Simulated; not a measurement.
From the elastic tensor of GaAs at 15 GPa (stress–strain coefficients) to moduli and sound speeds

Method: DFT PBE, scalar-relativistic, plane waves, PAW. Settings: 420 eV plane-wave cutoff, Γ-centred 12×12×6 mesh, fixed occupations. No spin polarisation.

The structure is hexagonal, space group P6_3mc (No. 186). Conventional cell: a = 3.825 Å, b = 3.825 Å, c = 6.329 Å, α = 90.00°, β = 90.00°, γ = 120.00°. Ga (site symmetry 3m) has 4 As at 2.35 to 2.36 Å as nearest neighbours. As (site symmetry 3m) is surrounded by 4 Ga at 2.35 to 2.36 Å.

Other phases may be more stable at this pressure.

Relaxed-ion constants (GPa, on the Cartesian axes of the calculation):
C11 = 186.2, C12 = 101.6, C13 = 78.3, C22 = 186.2, C23 = 78.3, C33 = 225.5, C44 = 32.8, C55 = 32.8, C66 = 42.3 GPa; the others vanish.

Density 5.992 g/cm³; 4 atoms in 80.17 Å³.

The values that follow are for a polycrystal of randomly turned grains, by Hill's mean where one number stands.

```json
{
 "Bulk modulus, Voigt / Reuss / Hill": "123.8 / 123.7 / 123.8 GPa",
 "Shear modulus, Voigt / Reuss / Hill": "44.2 / 40.8 / 42.5 GPa",
 "Young's modulus": "114 GPa",
 "Poisson ratio": "0.346",
 "Pugh ratio B/G": "2.91",
 "Universal anisotropy index": "0.41",
 "Longitudinal and transverse sound speeds": "5488 and 2664 m/s",
 "Debye temperature from the mean sound speed": "328 K"
}
```

This wurtzite form isn't the usual stable structure of the compound at low pressure.

Cost: 1 run of about 9.4 core-minutes, on AMD EPYC 9R45 (Zen 5) (shared hosts).